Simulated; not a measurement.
**NiO2: the effect of target pressure**

The system is NiO2.

```xyz
3
Lattice="2.7988 0.0000 0.0000 -1.3994 2.4238 0.0000 0.0000 0.0000 4.6183" Properties=species:S:1:pos:R:3 pbc="T T T"
Ni    0.0000    0.0000    2.3091
O     0.0000    1.6159    1.3576
O     1.3994    0.8079    3.2607
```

The cell comes from a database or a generator and needn't be the stable form of this composition.

Alike in all runs:

```yaml
Program: an electronic-structure code
Task: relaxation of cell and atoms
Functional: PBEsol
Potentials_or_basis: built-in PAW
Cutoff: "420 eV (not typed: the program's choice for these potentials)"
k_mesh: 11 × 11 × 6
Occupations: fermi-dirac, width 0.05 eV
Spin: collinear spin, ferromagnetic start
Starting_moments: "[1.0, 0.0, 0.0] μB"
```

Each run relaxes the cell or the atoms first.

```tsv
target pressure	relaxed volume (Å³/atom)	gap on the mesh (eV)
0 GPa	?	?
2 GPa	9.65	0.81
5 GPa	9.11	0.71
10 GPa	8.62	0.63
20 GPa	8.08	0.55
30 GPa	7.72	0.53
```

Question: What does the run with target pressure 0 GPa give?

Answer: Relaxed volume 10.93 Å³/atom; gap on the mesh 1.02 eV.

Worked out: In Murnaghan's law V^(-B') rises as a straight line in P. The other rows fit best with B' = 8.0, V0 = 10.13 Å³/atom and B0 = 31 GPa, which gives 10.13 Å³/atom at 0 GPa, against the run's 10.93. A parabola through the other rows of the gap on the mesh, of slope -0.0256 eV per GPa there, extrapolates to 0.84 eV, against the run's 1.02.

Caveats: odd divisions of the mesh miss points on the zone boundary, where band edges often lie, so the gap on the mesh can be too wide; the plane-wave basis is chosen anew once the cell has moved, so the energies of steps on either side of that aren't comparable; the PAW data sets come from PBE, with cores solved anew for the run's functional, which leaves a small shift of forces and pressure; the starting moments weren't kept; the volume moved by over 15 % (some runs).

A k mesh can miss the band edges.

Cost: 6 timed runs behind this (PBEsol cell relaxation; inputs of 3 atoms) needed 32 to 55 s of wall time each (median 37 s), on 2 threads of AMD EPYC 7R43 (Zen 3). Launch command: `dft run input.yaml --threads 2 --pin off --max-ram 5632MiB --backend cpu --events-out ev --progress --plain --runs-dir out`. The hosts were shared, so the times are rough. The program was a development build.
